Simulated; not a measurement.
**Cu2O: a line through an energy map**

Aim: follow the energy of Cu₂O (Pn-3m, No. 224; 6 atoms in the cell) along one coordinate, equal normal strain along x, y and z, with the other held at equal engineering shear yz, xz and xy = 2.67 %.

The COD entry's cell or inner coordinates are ideal or old and differ from later refinements, so a difference from it is no clean test against experiment.

Program: an electronic-structure code. Level of theory: DFT PBE+U, scalar-relativistic, plane waves, PAW. These are calculated values, not measurements.

19 further runs of the same task are left out: 19 set aside as unsound or not needed. Runs told in other sessions of the task aren't counted.

### 1 Starting point

The structure is cubic, space group Pn-3m (No. 224). Conventional cell: a = 4.332 Å, b = 4.332 Å, c = 4.332 Å, α = 90.00°, β = 90.00°, γ = 90.00°. Around Cu (site symmetry -3m) lie 2 O at 1.88 Å. O (site symmetry -43m) has 4 Cu at 1.88 Å in its first shell of neighbours.

Structure file:

```cif
data_structure
_symmetry_space_group_name_H-M 'P 1'
_symmetry_Int_Tables_number 1
_cell_length_a 4.3321
_cell_length_b 4.3321
_cell_length_c 4.3321
_cell_angle_alpha 90.000
_cell_angle_beta 90.000
_cell_angle_gamma 90.000
_cell_volume 81.30
loop_
_atom_site_label
_atom_site_type_symbol
_atom_site_fract_x
_atom_site_fract_y
_atom_site_fract_z
_atom_site_occupancy
Cu1 Cu 0.25000 0.25000 0.25000 1
Cu2 Cu 0.25000 0.75000 0.75000 1
Cu3 Cu 0.75000 0.75000 0.25000 1
Cu4 Cu 0.75000 0.25000 0.75000 1
O1 O 0.00000 0.00000 0.00000 1
O2 O 0.50000 0.50000 0.50000 1
```

This cell was relaxed beforehand with the same method: volume 13.55 Å³/atom, gap on the mesh 0.68 eV.

### 2 Plan of the line

The energy is mapped over two homogeneous strains (x along [1 0 0], y along [0 1 0], z along [0 0 1] of the conventional cell).

- equal engineering shear yz, xz and xy: 7 values from −4.00 to 4.00 %
- equal normal strain along x, y and z: 7 values from −3 to 3 %

Nothing else is relaxed (fractional coordinates fixed). Energies count from the relaxed crystal. Points are written as (first, second).

### 3 The run at (2.67 %, −3 %)

The input, input.yaml:

```yaml
crystal:
  lattice:
    - [4.2021485766, 0.0578336943, 0.0578336943]
    - [0.0578336943, 4.2021485766, 0.0578336943]
    - [0.0578336943, 0.0578336943, 4.2021485766]
  atoms:
    - { symbol: Cu, position: [0.25, 0.25, 0.25] }
    - { symbol: Cu, position: [0.25, 0.75, 0.75] }
    - { symbol: Cu, position: [0.75, 0.75, 0.25] }
    - { symbol: Cu, position: [0.75, 0.25, 0.75] }
    - { symbol: O, position: [0.0, 0.0, 0.0] }
    - { symbol: O, position: [0.5, 0.5, 0.5] }
basis:
  ecutwfc: 520.0
kpoints:
  mp_grid: { grid: [6, 6, 6] }
hamiltonian:
  xc: pbe
  pseudopotentials: { kind: paw, paw: { folder: soft_1 } }
  hubbard: { sites: [{ species: Cu, l: d, u_eff: 4.0 }] }
scf:
  occupations: { method: gaussian, width: 0.05 }
output:
  forces: true
  stress: true
  eigenvalues: true
```

The run is started by

```bash
$ dft run input.yaml --threads 2 --pin off --max-ram 4096MiB --backend cpu --events-out ev --progress --plain --runs-dir out
```

What it wrote (excerpt; [...] marks lines left out):

```text
Warning: RAYON_NUM_THREADS=2 ignored (pool sized by the plan → 2); use --threads N
Cu: projections on atomic orbitals take those of the free atom [Ne] 3s2 3p6 3d10 4s1, of charge +0.00 (hamiltonian.pseudopotentials.projection_atoms); the dataset's partial waves leave at most 2.0e-6 of an orbital's norm unspanned inside its sphere
O: projections on atomic orbitals take those of the free atom [He] 2s2 2p4, of charge +0.00 (hamiltonian.pseudopotentials.projection_atoms); the dataset's partial waves leave at most 1.9e-8 of an orbital's norm unspanned inside its sphere
[...]
Pseudopotentials: kind: paw
Pseudopotential: Cu, paw, valence charge 19, recommended cutoff 420 eV (normal), <dir>
Pseudopotential: O, paw, valence charge 6, recommended cutoff 420 eV (normal), <dir>
Functional definition: PBE
[...]
Crystal: 6 atoms, lattice volume = 74.160 Å³
Basis set: ecut = 520 eV, 1995 PW (Γ), exchange–correlation on 64×64×64 points (8 copies of the dense FFT grid, shifted against one another)
Bands: 53, of which v1, the nominal top of the filled ones, is band 44 counted from 1 (43 counted from 0)
Symmetry: 12 space group operations
Space group: R-3m (ITA 166), of the structure as read, at distance tolerance 4.2e-5 Å
k-points: 32 of 216
[...]
SCF iter   1: F=—  HF=-27630.441875 eV  |F-HF|=—  |Δ(HF+E_count)|=         —  Δρ=5.83e-2  dr2=1.42e0  ethr=1.60e-3  ⟨swp⟩=1.1  Hψ=7327  notcnv=0
[...]
SCF iter  11: F=-27630.633881 eV  HF=-27630.633881 eV  |F-HF|=7.49e-10  |Δ(HF+E_count)|=   6.77e-8  Δρ=3.28e-6  dr2=7.76e-9  ethr=1.14e-10  ⟨swp⟩=8.4  Hψ=5701  notcnv=0
[...]
SCF converged after 11 iterations
Free energy (F): -27630.633881 eV
[...]
E sigma→0 (E₀):  -27630.633881 eV
Fermi energy:    11.203290 eV
[...]
--- Forces (eV/Å), atoms counted from 1 ---
  atom   1  Cu     0.00000000     0.00000000     0.00000000
  atom   2  Cu     0.00000000     0.00000000     0.00000000
  atom   3  Cu    -0.00000000     0.00000000     0.00000000
  atom   4  Cu     0.00000000     0.00000000     0.00000000
  atom   5  O      0.48940960     0.48940960     0.48940960
  atom   6  O     -0.48940960    -0.48940960    -0.48940960
[...]
--- Stress (GPa, compression-positive) ---
       11.901055      -2.052517      -2.052517
       -2.052517      11.901055      -2.052517
       -2.052517      -2.052517      11.901055
  P = ⅓ Tr σ = 11.9011 GPa (119.011 kbar)
--- Band table (eV; the first three rows and the last of 32) ---
[...]
Occupation matrices written to <dir>
```

It took 14 s on 2 threads of Arm Neoverse N1, shared host; peak memory 0.49 GiB.

Energy on the map's scale: 46.5 meV/atom.

### 4 Grid point (2.67 %, −2 %)

Changes to input.yaml since step 3:

```diff
@@ -2,5 +2,5 @@
   lattice:
-    - [4.2021485766, 0.0578336943, 0.0578336943]
-    - [0.0578336943, 4.2021485766, 0.0578336943]
-    - [0.0578336943, 0.0578336943, 4.2021485766]
+    - [4.2454696959, 0.0578336943, 0.0578336943]
+    - [0.0578336943, 4.2454696959, 0.0578336943]
+    - [0.0578336943, 0.0578336943, 4.2454696959]
   atoms:
```

The run is started by

```bash
$ dft run input.yaml --threads 2 --pin off --max-ram 4096MiB --backend cpu --events-out ev --progress --plain --runs-dir out
```

What it wrote (excerpt; [...] marks lines left out):

```text
Warning: RAYON_NUM_THREADS=2 ignored (pool sized by the plan → 2); use --threads N
Cu: projections on atomic orbitals take those of the free atom [Ne] 3s2 3p6 3d10 4s1, of charge +0.00 (hamiltonian.pseudopotentials.projection_atoms); the dataset's partial waves leave at most 2.0e-6 of an orbital's norm unspanned inside its sphere
O: projections on atomic orbitals take those of the free atom [He] 2s2 2p4, of charge +0.00 (hamiltonian.pseudopotentials.projection_atoms); the dataset's partial waves leave at most 1.9e-8 of an orbital's norm unspanned inside its sphere
[...]
[... 4 set-up lines as earlier in the session ...]
[...]
Crystal: 6 atoms, lattice volume = 76.478 Å³
[...]
SCF iter  11: F=-27630.773652 eV  HF=-27630.773652 eV  |F-HF|=5.21e-9  |Δ(HF+E_count)|=   7.75e-8  Δρ=4.30e-6  dr2=1.07e-8  ethr=1.14e-10  ⟨swp⟩=8.3  Hψ=5759  notcnv=0
[...]
SCF converged after 11 iterations
Free energy (F): -27630.773652 eV
[...]
E sigma→0 (E₀):  -27630.773652 eV
Fermi energy:    10.616335 eV
[...]
--- Forces (eV/Å), atoms counted from 1 ---
  atom   1  Cu    -0.00000000    -0.00000000    -0.00000000
  atom   2  Cu     0.00000000     0.00000000    -0.00000000
  atom   3  Cu     0.00000000     0.00000000    -0.00000000
  atom   4  Cu     0.00000000    -0.00000000    -0.00000000
  atom   5  O      0.42818515     0.42818515     0.42818515
  atom   6  O     -0.42818515    -0.42818515    -0.42818515
[...]
--- Stress (GPa, compression-positive) ---
        7.438938      -1.793678      -1.793678
       -1.793678       7.438938      -1.793678
       -1.793678      -1.793678       7.438938
  P = ⅓ Tr σ = 7.4389 GPa (74.389 kbar)
--- Band table (eV; the first three rows and the last of 32) ---
[...]
Occupation matrices written to <dir>
```

Wall time 15 s (2 threads of Arm Neoverse N1, shared host); peak memory 0.5 GiB.

Energy on the map's scale: 23.2 meV/atom.

### 5 Grid point (2.67 %, −1 %)

Changes to input.yaml since step 4:

```diff
@@ -2,5 +2,5 @@
   lattice:
-    - [4.2454696959, 0.0578336943, 0.0578336943]
-    - [0.0578336943, 4.2454696959, 0.0578336943]
-    - [0.0578336943, 0.0578336943, 4.2454696959]
+    - [4.2887908153, 0.0578336943, 0.0578336943]
+    - [0.0578336943, 4.2887908153, 0.0578336943]
+    - [0.0578336943, 0.0578336943, 4.2887908153]
   atoms:
```

The run is started by

```bash
$ dft run input.yaml --threads 2 --pin off --max-ram 4096MiB --backend cpu --events-out ev --progress --plain --runs-dir out
```

What it wrote (excerpt; [...] marks lines left out):

```text
Warning: RAYON_NUM_THREADS=2 ignored (pool sized by the plan → 2); use --threads N
Cu: projections on atomic orbitals take those of the free atom [Ne] 3s2 3p6 3d10 4s1, of charge +0.00 (hamiltonian.pseudopotentials.projection_atoms); the dataset's partial waves leave at most 2.0e-6 of an orbital's norm unspanned inside its sphere
O: projections on atomic orbitals take those of the free atom [He] 2s2 2p4, of charge +0.00 (hamiltonian.pseudopotentials.projection_atoms); the dataset's partial waves leave at most 1.9e-8 of an orbital's norm unspanned inside its sphere
[...]
[... 4 set-up lines as earlier in the session ...]
[...]
Crystal: 6 atoms, lattice volume = 78.844 Å³
[...]
SCF iter  11: F=-27630.854930 eV  HF=-27630.854930 eV  |F-HF|=3.01e-8  |Δ(HF+E_count)|=   8.24e-8  Δρ=1.08e-5  dr2=6.22e-8  ethr=1.14e-10  ⟨swp⟩=8.6  Hψ=6515  notcnv=0
[...]
SCF converged after 11 iterations
Free energy (F): -27630.854930 eV
[...]
E sigma→0 (E₀):  -27630.854930 eV
Fermi energy:    10.054842 eV
[...]
--- Forces (eV/Å), atoms counted from 1 ---
  atom   1  Cu     0.00000000     0.00000000     0.00000000
  atom   2  Cu    -0.00000000     0.00000000     0.00000000
  atom   3  Cu     0.00000000     0.00000000    -0.00000000
  atom   4  Cu     0.00000000     0.00000000    -0.00000000
  atom   5  O      0.37284099     0.37284099     0.37284099
  atom   6  O     -0.37284099    -0.37284099    -0.37284099
[...]
--- Stress (GPa, compression-positive) ---
        3.587239      -1.564821      -1.564821
       -1.564821       3.587239      -1.564821
       -1.564821      -1.564821       3.587239
  P = ⅓ Tr σ = 3.5872 GPa (35.872 kbar)
--- Band table (eV; the first three rows and the last of 32) ---
[...]
Occupation matrices written to <dir>
```

It took 15 s on 2 threads of Arm Neoverse N1, shared host; peak memory 0.5 GiB.

On the map this point reads 9.6 meV/atom.

### 6 Point (2.67 %, 0 %)

Changes to input.yaml since step 5:

```diff
@@ -2,5 +2,5 @@
   lattice:
-    - [4.2887908153, 0.0578336943, 0.0578336943]
-    - [0.0578336943, 4.2887908153, 0.0578336943]
-    - [0.0578336943, 0.0578336943, 4.2887908153]
+    - [4.3321119346, 0.0578336943, 0.0578336943]
+    - [0.0578336943, 4.3321119346, 0.0578336943]
+    - [0.0578336943, 0.0578336943, 4.3321119346]
   atoms:
```

The run is started by

```bash
$ dft run input.yaml --threads 2 --pin off --max-ram 4096MiB --backend cpu --events-out ev --progress --plain --runs-dir out
```

What it wrote (excerpt; [...] marks lines left out):

```text
[...]
SCF converged after 11 iterations
Free energy (F): -27630.883878 eV
[...]
E sigma→0 (E₀):  -27630.883878 eV
Fermi energy:    9.517550 eV
[...]
--- Forces (eV/Å), atoms counted from 1 ---
  atom   1  Cu     0.00000000    -0.00000000    -0.00000000
  atom   2  Cu     0.00000000     0.00000000    -0.00000000
  atom   3  Cu     0.00000000    -0.00000000    -0.00000000
  atom   4  Cu     0.00000000     0.00000000    -0.00000000
  atom   5  O      0.32277488     0.32277488     0.32277488
  atom   6  O     -0.32277488    -0.32277488    -0.32277488
[...]
--- Stress (GPa, compression-positive) ---
        0.272947      -1.362225      -1.362225
       -1.362225       0.272947      -1.362225
       -1.362225      -1.362225       0.272947
  P = ⅓ Tr σ = 0.2729 GPa (2.729 kbar)
--- Band table (eV; the first three rows and the last of 32) ---
[...]
Occupation matrices written to <dir>
```

Wall time 17 s (2 threads of Arm Neoverse N1, shared host); peak memory 0.52 GiB.

On the map this point reads 4.8 meV/atom.

### 7 Changing settings: ecutwfc 14.7 Ry

Changes to input.yaml since step 6:

```diff
@@ -13,3 +13,3 @@
 basis:
-  ecutwfc: 520.0
+  ecutwfc: "14.7 Ry"
 kpoints:
@@ -24,3 +24,3 @@
   forces: true
+  eigenvalues: true
   stress: true
-  eigenvalues: true
```

The run is started by

```bash
$ dft run input.yaml --threads 2 --pin off --max-ram 4096MiB --backend cpu --events-out ev --progress --plain --runs-dir out
```

What it wrote (excerpt; [...] marks lines left out):

```text
Warning: basis.ecutwfc = 200.00368890801178 eV is below the records' recommended 420 eV, and the density's cutoff is lower with it unless basis.ecutrho_ratio is high enough to keep the records' density cutoff: compare with a run at a higher cutoff
Warning: RAYON_NUM_THREADS=2 ignored (pool sized by the plan → 2); use --threads N
Cu: projections on atomic orbitals take those of the free atom [Ne] 3s2 3p6 3d10 4s1, of charge +0.00 (hamiltonian.pseudopotentials.projection_atoms); the dataset's partial waves leave at most 2.0e-6 of an orbital's norm unspanned inside its sphere
O: projections on atomic orbitals take those of the free atom [He] 2s2 2p4, of charge +0.00 (hamiltonian.pseudopotentials.projection_atoms); the dataset's partial waves leave at most 1.9e-8 of an orbital's norm unspanned inside its sphere
[...]
[... 3 set-up lines as earlier in the session ...]
[...]
SCF iter   1: F=—  HF=-27588.088731 eV  |F-HF|=—  |Δ(HF+E_count)|=         —  Δρ=1.67e-1  dr2=1.07e1  ethr=3.10e-3  ⟨swp⟩=5.1  Hψ=5069  notcnv=0  defer=5
[...]
SCF iter  10: F=-27582.149994 eV  HF=-27582.149994 eV  |F-HF|=7.69e-9  |Δ(HF+E_count)|=   3.22e-7  Δρ=5.17e-6  dr2=1.49e-8  ethr=1.14e-10  ⟨swp⟩=7.9  Hψ=5345  notcnv=0
[...]
SCF converged after 10 iterations
Free energy (F): -27582.149994 eV
[...]
E sigma→0 (E₀):  -27582.149974 eV
Entropy (-TS):   -0.000039 eV (-0.006 meV/atom)
Fermi energy:    8.858716 eV
[...]
--- Forces (eV/Å), atoms counted from 1 ---
  atom   1  Cu     0.00000000     0.00000000    -0.00000000
  atom   2  Cu     0.00000000    -0.00000000    -0.00000000
  atom   3  Cu     0.00000000    -0.00000000     0.00000000
  atom   4  Cu    -0.00000000     0.00000000    -0.00000000
  atom   5  O      0.71224930     0.71224930     0.71224930
  atom   6  O     -0.71224930    -0.71224930    -0.71224930
[...]
--- Stress (GPa, compression-positive) ---
       23.308095      -2.701487      -2.701487
       -2.701487      23.308095      -2.701487
       -2.701487      -2.701487      23.308095
  P = ⅓ Tr σ = 23.3081 GPa (233.081 kbar)
--- Band table (eV; the first three rows and the last of 32) ---
[...]
Occupation matrices written to <dir>
```

Run time: 4.4 s. Hardware: 2 threads of Arm Neoverse N1, shared host; peak memory 0.33 GiB.

| run | ending | energy change | pressure (GPa) | gap (eV) | force (eV/Å) | cycles | time |
| --- | --- | --- | --- | --- | --- | --- | --- |
| step 6 | converged | 0 | 0.3 | 0.68 | 0.56 | 11 | 17 s |
| variant | converged | +8.12 eV/atom | 23.3 | 0.14 | 1.23 | 10 | 4.4 s |

Changing the cutoff moves the energy by +8.12 eV/atom, and the pressure goes from 0.3 to 23.3 GPa, the gap on the mesh goes from 0.68 to 0.14 eV and the largest force goes from 0.56 to 1.23 eV/Å. The lower cutoff gives the higher energy: the smaller basis describes the state less well. The log warns that the cutoff is under what these potentials recommend, so the shift is basis error. Cost: 10 SCF cycles against 11, 4.4 s against 17 s. These settings are too coarse to quote as the system's properties.

### 8 Point (2.67 %, 1 %)

Changes to input.yaml since step 6:

```diff
@@ -2,5 +2,5 @@
   lattice:
-    - [4.3321119346, 0.0578336943, 0.0578336943]
-    - [0.0578336943, 4.3321119346, 0.0578336943]
-    - [0.0578336943, 0.0578336943, 4.3321119346]
+    - [4.3754330539, 0.0578336943, 0.0578336943]
+    - [0.0578336943, 4.3754330539, 0.0578336943]
+    - [0.0578336943, 0.0578336943, 4.3754330539]
   atoms:
```

The run is started by

```bash
$ dft run input.yaml --threads 2 --pin off --max-ram 4096MiB --backend cpu --events-out ev --progress --plain --runs-dir out
```

What it wrote (excerpt; [...] marks lines left out):

```text
[...]
SCF converged after 11 iterations
Free energy (F): -27630.866093 eV
[...]
E sigma→0 (E₀):  -27630.866093 eV
Fermi energy:    9.003341 eV
[...]
--- Forces (eV/Å), atoms counted from 1 ---
  atom   1  Cu     0.00000000    -0.00000000     0.00000000
  atom   2  Cu     0.00000000     0.00000000     0.00000000
  atom   3  Cu     0.00000000     0.00000000     0.00000000
  atom   4  Cu     0.00000000    -0.00000000     0.00000000
  atom   5  O      0.27755377     0.27755377     0.27755377
  atom   6  O     -0.27755377    -0.27755377    -0.27755377
[...]
--- Stress (GPa, compression-positive) ---
       -2.568699      -1.183016      -1.183016
       -1.183016      -2.568699      -1.183016
       -1.183016      -1.183016      -2.568699
  P = ⅓ Tr σ = -2.5687 GPa (-25.687 kbar)
--- Band table (eV; the first three rows and the last of 32) ---
[...]
Occupation matrices written to <dir>
```

Wall time 17 s (2 threads of Arm Neoverse N1, shared host); peak memory 0.52 GiB.

Energy on the map's scale: 7.8 meV/atom.

### 9 Point (2.67 %, 2 %)

Changes to input.yaml since step 8:

```diff
@@ -2,5 +2,5 @@
   lattice:
-    - [4.3754330539, 0.0578336943, 0.0578336943]
-    - [0.0578336943, 4.3754330539, 0.0578336943]
-    - [0.0578336943, 0.0578336943, 4.3754330539]
+    - [4.4187541733, 0.0578336943, 0.0578336943]
+    - [0.0578336943, 4.4187541733, 0.0578336943]
+    - [0.0578336943, 0.0578336943, 4.4187541733]
   atoms:
```

The run is started by

```bash
$ dft run input.yaml --threads 2 --pin off --max-ram 4096MiB --backend cpu --events-out ev --progress --plain --runs-dir out
```

What it wrote (excerpt; [...] marks lines left out):

```text
Warning: RAYON_NUM_THREADS=2 ignored (pool sized by the plan → 2); use --threads N
Cu: projections on atomic orbitals take those of the free atom [Ne] 3s2 3p6 3d10 4s1, of charge +0.00 (hamiltonian.pseudopotentials.projection_atoms); the dataset's partial waves leave at most 2.0e-6 of an orbital's norm unspanned inside its sphere
O: projections on atomic orbitals take those of the free atom [He] 2s2 2p4, of charge +0.00 (hamiltonian.pseudopotentials.projection_atoms); the dataset's partial waves leave at most 1.9e-8 of an orbital's norm unspanned inside its sphere
[...]
[... 4 set-up lines as earlier in the session ...]
[...]
Crystal: 6 atoms, lattice volume = 86.234 Å³
[...]
SCF iter  11: F=-27630.806678 eV  HF=-27630.806678 eV  |F-HF|=1.67e-8  |Δ(HF+E_count)|=   1.01e-7  Δρ=4.22e-6  dr2=1.37e-8  ethr=1.14e-10  ⟨swp⟩=9.1  Hψ=5760  notcnv=0
[...]
SCF converged after 11 iterations
Free energy (F): -27630.806678 eV
[...]
E sigma→0 (E₀):  -27630.806678 eV
Fermi energy:    8.511086 eV
[...]
--- Forces (eV/Å), atoms counted from 1 ---
  atom   1  Cu    -0.00000000     0.00000000     0.00000000
  atom   2  Cu    -0.00000000    -0.00000000     0.00000000
  atom   3  Cu     0.00000000     0.00000000    -0.00000000
  atom   4  Cu    -0.00000000    -0.00000000     0.00000000
  atom   5  O      0.23665137     0.23665137     0.23665137
  atom   6  O     -0.23665137    -0.23665137    -0.23665137
[...]
--- Stress (GPa, compression-positive) ---
       -4.994931      -1.024284      -1.024284
       -1.024284      -4.994931      -1.024284
       -1.024284      -1.024284      -4.994931
  P = ⅓ Tr σ = -4.9949 GPa (-49.949 kbar)
--- Band table (eV; the first three rows and the last of 32) ---
[...]
Occupation matrices written to <dir>
```

Wall time 17 s (2 threads of Arm Neoverse N1, shared host); peak memory 0.53 GiB.

On the map this point reads 17.7 meV/atom.

### 10 Grid point (2.67 %, 3 %)

Changes to input.yaml since step 9:

```diff
@@ -2,5 +2,5 @@
   lattice:
-    - [4.4187541733, 0.0578336943, 0.0578336943]
-    - [0.0578336943, 4.4187541733, 0.0578336943]
-    - [0.0578336943, 0.0578336943, 4.4187541733]
+    - [4.4620752926, 0.0578336943, 0.0578336943]
+    - [0.0578336943, 4.4620752926, 0.0578336943]
+    - [0.0578336943, 0.0578336943, 4.4620752926]
   atoms:
```

The run is started by

```bash
$ dft run input.yaml --threads 2 --pin off --max-ram 4096MiB --backend cpu --events-out ev --progress --plain --runs-dir out
```

What it wrote (excerpt; [...] marks lines left out):

```text
[...]
SCF converged after 11 iterations
Free energy (F): -27630.710215 eV
[...]
E sigma→0 (E₀):  -27630.710215 eV
Fermi energy:    8.039751 eV
[...]
--- Forces (eV/Å), atoms counted from 1 ---
  atom   1  Cu     0.00000000     0.00000000     0.00000000
  atom   2  Cu     0.00000000    -0.00000000     0.00000000
  atom   3  Cu     0.00000000     0.00000000     0.00000000
  atom   4  Cu     0.00000000     0.00000000     0.00000000
  atom   5  O      0.19970305     0.19970305     0.19970305
  atom   6  O     -0.19970305    -0.19970305    -0.19970305
[...]
--- Stress (GPa, compression-positive) ---
       -7.055201      -0.883791      -0.883791
       -0.883791      -7.055201      -0.883791
       -0.883791      -0.883791      -7.055201
  P = ⅓ Tr σ = -7.0552 GPa (-70.552 kbar)
--- Band table (eV; the first three rows and the last of 32) ---
[...]
Occupation matrices written to <dir>
```

Run time: 18 s. Hardware: 2 threads of Arm Neoverse N1, shared host; peak memory 0.54 GiB.

Energy on the map's scale: 33.7 meV/atom.

### 11 Results

| equal normal strain along x, y and z (%) | step | energy (meV/atom) | slope (meV/atom per %) | pressure (GPa) | band gap on the k-mesh (eV) | largest force on an atom (eV/Å) |
| --- | --- | --- | --- | --- | --- | --- |
| −3 | 3 | 46.5 | −28.5 | 11.9 | 0.89 | 0.85 |
| −2 | 4 | 23.2 | −18.2 | 7.4 | 0.81 | 0.74 |
| −1 | 5 | 9.6 | −9.0 | 3.6 | 0.74 | 0.65 |
| 0 | 6 | 4.8 | −0.8 | 0.3 | 0.68 | 0.56 |
| 1 | 8 | 7.8 | 6.6 | −2.6 | 0.62 | 0.48 |
| 2 | 9 | 17.7 | 13.1 | −5.0 | 0.56 | 0.41 |
| 3 | 10 | 33.7 | 18.9 | −7.1 | 0.51 | 0.35 |

Energies count from the relaxed crystal. Slopes come from the forces (and the stress, where the cell changes), not from differences of energies.

| run | outcome |
| --- | --- |
| step 7, run with ecutwfc 14.7 Ry (against step 6) | +8.12 eV/atom; the pressure goes from 0.3 to 23.3 GPa; the gap on the mesh goes from 0.68 to 0.14 eV |

What this shows: The lowest point computed on the line is at 0 %, 4.8 meV/atom from the zero. Energies and slopes round the minimum, fitted together, put the minimum at 0.1 %, with a curvature of about 7.7 meV/atom per %². Divided by the reference volume, that is a stiffness of about 910 GPa for this pattern of strain, with the ions clamped. The well is lopsided: two grid steps out, the energy rises by 18.4 meV/atom towards smaller values and 12.9 meV/atom towards larger ones. The highest point computed, at −3 %, lies 41.7 meV/atom above the lowest. This is one cut through a surface in two coordinates; the map's lowest point lies off it.
